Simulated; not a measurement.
input.yaml

```yaml
crystal:
  lattice:
    - [0.0, 2.409225, 2.409225]
    - [2.409225, 0.0, 2.409225]
    - [2.409225, 2.409225, 0.0]
  atoms:
    - { symbol: Zr, position: [0.0145274933, 0.0005603462, -0.0041009038] }
    - { symbol: H, position: [0.75, 0.75, 0.75] }
    - { symbol: H, position: [0.25, 0.25, 0.25] }
basis:
  ecutwfc: 420
kpoints:
  mp_grid: { grid: [14, 14, 14] }
hamiltonian:
  xc: pbe
scf:
  occupations: { method: gaussian, width: 0.1 }
output:
  forces: true
  stress: true
  eigenvalues: true
```

Command:
```bash
dft run input.yaml --threads 1 --pin off --max-ram 1331MiB --backend cpu --events-out ev --progress --plain --runs-dir out
```

The calculation used an electronic-structure code, DFT PBE, scalar-relativistic, plane waves, PAW.

Abridged output:

```
Pseudopotentials: kind: paw
Pseudopotential: Zr, paw, valence charge 12, recommended cutoff 420 eV (normal)
Pseudopotential: H, paw, valence charge 1, recommended cutoff 420 eV (normal)
Functional definition: PBE
Crystal: 3 atoms, lattice volume = 27.968 Å³
Basis set: ecut = 420 eV, 537 PW (Γ), exchange–correlation on 48×48×48 points (8 copies of the dense FFT grid, shifted against one another)
Bands: 11, of which v1, the nominal top of the filled ones, is band 7 counted from 1 (6 counted from 0)
Symmetry: 1 space group operations
Space group: P1 (ITA 1), of the structure as read, at distance tolerance 3.0e-5 Å
k-points: 1376 of 2744 (time reversal used)
Initial density: superposition of atomic densities (neutral atoms: chi_scale 0, normalization atom), corrected by the library's trained network
Initial wavefunctions: pseudopotential atomic-orbital guess
Functional: x = pbe(κ = 0.804, μ = 0.21951497), c = pbe(β = 0.06672455)
SCF iter   1: F=—  HF=-4217.272969 eV  |F-HF|=—  |Δ(HF+E_count)|=         —  Δρ=2.45e-3  dr2=1.60e-3  ethr=1.77e-3  ⟨swp⟩=5.0  Hψ=80347  notcnv=0
SCF iter   2: F=—  HF=-4217.272939 eV  |F-HF|=—  |Δ(HF+E_count)|=   3.05e-5  Δρ=1.52e-3  dr2=7.11e-4  ethr=1.14e-5  ⟨swp⟩=1.8  Hψ=28869  notcnv=0
SCF iter   3: F=—  HF=-4217.273036 eV  |F-HF|=—  |Δ(HF+E_count)|=   9.68e-5  Δρ=2.67e-4  dr2=1.18e-5  ethr=5.08e-6  ⟨swp⟩=2.0  Hψ=17340  notcnv=0
SCF iter   4: F=—  HF=-4217.273042 eV  |F-HF|=—  |Δ(HF+E_count)|=   5.97e-6  Δρ=7.10e-5  dr2=1.40e-6  ethr=8.43e-8  ⟨swp⟩=2.0  Hψ=24750  notcnv=0
SCF iter   5: F=-4217.273042 eV  HF=-4217.273042 eV  |F-HF|=2.47e-7  |Δ(HF+E_count)|=   2.72e-7  Δρ=3.11e-5  dr2=7.73e-8  ethr=1.00e-8  ⟨swp⟩=2.1  Hψ=22769  notcnv=0
SCF iter   6: F=-4217.273042 eV  HF=-4217.273042 eV  |F-HF|=5.49e-9  |Δ(HF+E_count)|=   2.58e-7  Δρ=4.07e-6  dr2=1.15e-9  ethr=5.52e-10  ⟨swp⟩=2.0  Hψ=55564  notcnv=0
SCF 1 converged in 6 iterations: F = -4217.273042 eV  dr2 = 1.15e-9
SCF converged after 6 iterations
Free energy (F): -4217.273042 eV
Harris-Foulkes:  -4217.273042 eV  (|F-HF|=5.49e-9)
Internal energy: -4217.264713 eV  (E = F + TS)
E sigma→0 (E₀):  -4217.268878 eV
Entropy (-TS):   -0.008329 eV (-2.776 meV/atom)
Fermi energy:    12.727794 eV
--- Per-component energies (eV) ---
  E_band       = -111.119482
  E_kinetic    = 362.409552
  E_local      = -671.436355  (includes V_loc(G=0)·N_el)
  E_nonlocal   = 81.887077
  E_hartree    = 206.816930
  E_xc         = -181.173627
  E_vxc        = -216.299128  (∫ρ·V_xc dr)
  E_paw        = -2954.829019  (= ΣΔE_a)
  E_vpaw       = -81.311813  (= ΣTr[D̂ρ^β])
  E_aug_tail   = -0.002705  (compensation charges beyond the density's cutoff)
  E_ewald      = -1060.936565
  E_smearing   = -0.008329  (= −TS)
--- Forces (eV/Å), atoms counted from 1 ---
  atom   1  Zr     0.06606838    -0.19405824    -0.27991216
  atom   2  H     -0.04578416     0.10136132     0.14295051
  atom   3  H     -0.02028541     0.09270031     0.13696669
--- Stress (GPa, compression-positive) ---
       -0.771895      -0.043516      -0.062883
       -0.043516      -0.771101       0.184889
       -0.062883       0.184889      -0.769930
  P = ⅓ Tr σ = -0.7710 GPa (-7.710 kbar)
--- Band table (eV; the first three rows and the last of 1376) ---
  k-point 0: bands = ["-36.5883", "-14.3463", "-14.3460", "-14.3458", "3.0892", "11.1914", "12.4059", "12.4066", "12.5032", "14.9415", "14.9429"]
  k-point 1: bands = ["-36.5847", "-14.3798", "-14.3502", "-14.3498", "3.2150", "10.4292", "12.4611", "12.4729", "13.4309", "14.8771", "14.8786"]
  k-point 2: bands = ["-36.5744", "-14.4733", "-14.3614", "-14.3610", "3.5712", "9.4304", "12.6256", "12.6373", "14.7455", "14.7538", "14.8688"]
  k-point 1375: bands = ["-36.5135", "-14.9900", "-14.4259", "-14.4257", "5.2794", "8.1757", "12.5190", "12.5195", "16.2814", "16.2852", "17.3185"]
```

Self-consistency was reached.

Cost: the PBE single point behind this (3 atoms in its input) took 69 s (wall time) on one thread (processor not recorded). The program was a development build.
